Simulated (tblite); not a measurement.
# How the settings of tblite move a run on KI

Simulated with tblite 0.8.0. This is a test of settings. The cell began as a database structure and was relaxed with r2SCAN in plane waves (unnamed code). All runs are without spin polarisation.

Space group Pm-3m (No. 221), cubic; a = 4.291 Å in the conventional setting, 39.51 Å³ an atom. K has 8 I at 3.72 Å; I has 8 K at 3.72 Å.

The base run uses GFN1-xTB on a cluster of 16 atoms.

```python
import json
from ase import Atoms
from ase.build import make_supercell
from ase.units import Bohr, GPa, Hartree
from tblite.interface import Calculator

atoms = Atoms(['K', 'I'],
              cell=[[4.29108581, 0.0, 0.0], [0.0, 4.29108581, 0.0], [0.0, 0.0, 4.29108581]],
              scaled_positions=[[0.0, 0.0, 0.0], [0.5, 0.5, 0.5]],
              pbc=True)
cluster = make_supercell(atoms, [[2, 0, 0], [0, 2, 0], [0, 0, 2]])
calc = Calculator('GFN1-xTB', cluster.numbers, cluster.positions / Bohr, lattice=cluster.cell[:] / Bohr, periodic=cluster.pbc)
calc.set('temperature', 0.02 / Hartree)
calc.set('max-iter', 150)
res = calc.singlepoint()
levels = res.get('orbital-energies') * Hartree
nv = round(res.get('orbital-occupations').sum() / 2)
cells = len(cluster) // len(atoms)
out = {'energy_per_cell': res.get('energy') * Hartree / cells, 'homo': levels[nv - 1], 'lumo': levels[nv],
       'stress': (-res.get('virial') * Hartree / cluster.get_volume() / GPa).tolist(), 'charges': res.get('charges')[:len(atoms)].tolist(), 'electrons': 2 * nv / cells}
json.dump(out, open('results.json', 'w'))
for key, value in out.items():
    print(key, value)
```

Command: `python run.py`. It took 0.98 s on 1 thread of Arm Neoverse V2, on a shared host, peak memory 0.094 GiB.

It converged with a level spacing of 0.05 eV, too small to call a gap and a pressure of 1.47 GPa (positive in compression). xTB was fitted to molecules, so gaps, charges and pressures of solids can be far off.

Each further run moved one setting: method (Hamiltonian); mixer-damping (damping of the charge mixer); temperature (electronic temperature in eV); cluster (size of the cluster in conventional cells). Changes are from the base run, which isn't itself converged in every setting; energies of another Hamiltonian, functional, basis or charge aren't compared, and those at a high electronic temperature are mostly its entropy term.

| setting | how it ended | gap change (eV) | energy change (meV/atom) | pressure change (GPa) | time (s) |
| --- | --- | --- | --- | --- | --- |
| method = IPEA1-xTB | converged | -0.05 | – | 0.04 | 1 |
| mixer-damping = 0.1 | converged | 0.00 | 0.0 | 0.00 | 0.98 |
| mixer-damping = 0.7 | converged | 0.00 | 0.0 | 0.00 | 0.9 |
| temperature = 2.0 (poor on purpose) | converged | 0.69 | -1854.6 | 0.67 | 0.89 |
| cluster = 1x1x1 (poor on purpose) | not converged | – | – | – | 0.61 |
| cluster = 3x3x3 | converged | 0.19 | -234.8 | -1.76 | 2 |

mixer-damping = 0.1 changes nothing that matters here. mixer-damping = 0.7 changes nothing that matters here. With cluster = 1x1x1 the cycle ended unconverged.

The end of the log, shortened, for cluster = 1x1x1:

```
    142     -3.922658974833  -1.6040091E-01   4.9964725E-01
    143     -3.569618363577   3.5304061E-01   8.2486230E-01
    144     -3.866231125262  -2.9661276E-01   5.6024004E-01
    145     -3.588943688648   2.7728744E-01   7.8206725E-01
    146     -3.797468023210  -2.0852433E-01   6.3511317E-01
    147     -3.598552245596   1.9891578E-01   7.5989730E-01
    148     -3.762449422669  -1.6389718E-01   6.7331235E-01
    149     -3.921557403434  -1.5910798E-01   5.0046865E-01
    150     -3.569804386867   3.5175302E-01   8.2447799E-01
------------------------------------------------------------
 total:                                   0.069 sec
tblite.exceptions.TBLiteRuntimeError: SCF not converged in 150 cycles
```

No spin-orbit coupling is included; it can move band edges with weight on the heavy atoms by tenths of an eV.
